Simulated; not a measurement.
Debugging a scan of the Hubbard U of EuHfO3, space group Pm-3m (unnamed code through its Python package).

`plus_u_euhfo3.py`:
```python
"""How the states of EuHfO3 follow the Hubbard U."""

import dft
import numpy as np


def count_gap(report):
    # lowest empty less highest filled band, counting bands; zero where they overlap
    return max(report.get("gap_by_band_count_ev") or 0.0, 0.0)

system = (
    dft.Lattice.of((4.097687, 0.0, 0.0), (0.0, 4.097687, 0.0), (0.0, 0.0, 4.097687))
    .atom("Eu", (0.5, 0.5, 0.5))
    .atom("Hf", (0.0, 0.0, 0.0))
    .atom("O", (0.5, 0.0, 0.0))
    .atom("O", (0.0, 0.5, 0.0))
    .atom("O", (0.0, 0.0, 0.5))
    .moments(Eu=7)
)

job = (
    system.calculation()
    .occupations(dft.OccupationsMethod.FERMI_DIRAC, width=0.05)
    .functional(dft.Functional.PBESOL)
    .basis(450)
    .spin(dft.SpinTreatment.COLLINEAR)
    .kpoints(density=3.8)
    .relax()
    .elastic("clamped_ion")
    .band_table()
)
rows = []
for u in [1.0, 3.0, 5.0, 7.0]:
    rep = job.hubbard("Eu", "f", u_eff=u).run(threads=1, pin="off").report
    shell = rep["hubbard"]["n_scf"]
    rows.append((u, count_gap(rep), sum(shell) / len(shell), max(abs(m) for m in rep["site_moments_mub"]), rep["n_iterations"]))
for row in rows:
    print("; ".join(f"{name} = {round(v, 4) if isinstance(v, float) else v}" for name, v in zip(["U_eff eV", "gap by band count eV", "Eu f occupation (projector)", "largest moment muB", "iterations"], row)))
```

Output of `python plus_u_euhfo3.py`:
```text
Traceback (most recent call last):
  File "plus_u_euhfo3.py", line 29, in <module>
    .elastic("clamped_ion")
     ~~~~~~~^^^^^^^^^^^^^^^
  ...
dft.errors.InputError: .elastic: this is already a relax run, and a run has one kind. Branch from the calculation before .relax(…) to get a elastic run with the same settings
```
(Library frames cut from the traceback.)

What is wrong, and how is it mended?

The fault: two kinds of run are asked of one calculation. The change:

```diff
--- before
+++ after
@@ -27,4 +27,2 @@
     .kpoints(density=3.8)
-    .relax()
-    .elastic("clamped_ion")
     .band_table()
```

With that change:

```console
$ python plus_u_euhfo3.py
U_eff eV = 1.0; gap by band count eV = 0.6122; Eu f occupation (projector) = 6.9785; largest moment muB = 6.8425; iterations = 14
U_eff eV = 3.0; gap by band count eV = 1.4196; Eu f occupation (projector) = 6.994; largest moment muB = 6.8612; iterations = 16
U_eff eV = 5.0; gap by band count eV = 2.2592; Eu f occupation (projector) = 7.0003; largest moment muB = 6.8712; iterations = 16
U_eff eV = 7.0; gap by band count eV = 2.938; Eu f occupation (projector) = 7.0031; largest moment muB = 6.8771; iterations = 15
```

What to keep in mind:
- Open f shells: with a Hubbard U, without spin-orbit coupling; the state reached hangs on the start and needn't be the lowest.
- Semilocal gaps usually lie well under measured ones.
- An opening on this mesh may only mean that it misses a point where bands touch.
- The structure comes from a database of computed cells and needn't be a stable or known phase.
- Levels are Kohn-Sham eigenvalues on this mesh, without spin-orbit coupling.
- Shell occupations and the effect of U depend on the projectors; a run with no .spin step is spin-unpolarised, and each U may end in a state that isn't the lowest.
- The whole script took 100 s on 1 thread of Arm Neoverse V1, on a shared host, peak memory 0.57 GiB.

(A comment or docstring line of the script was reworded after the run, the code is as it ran.)
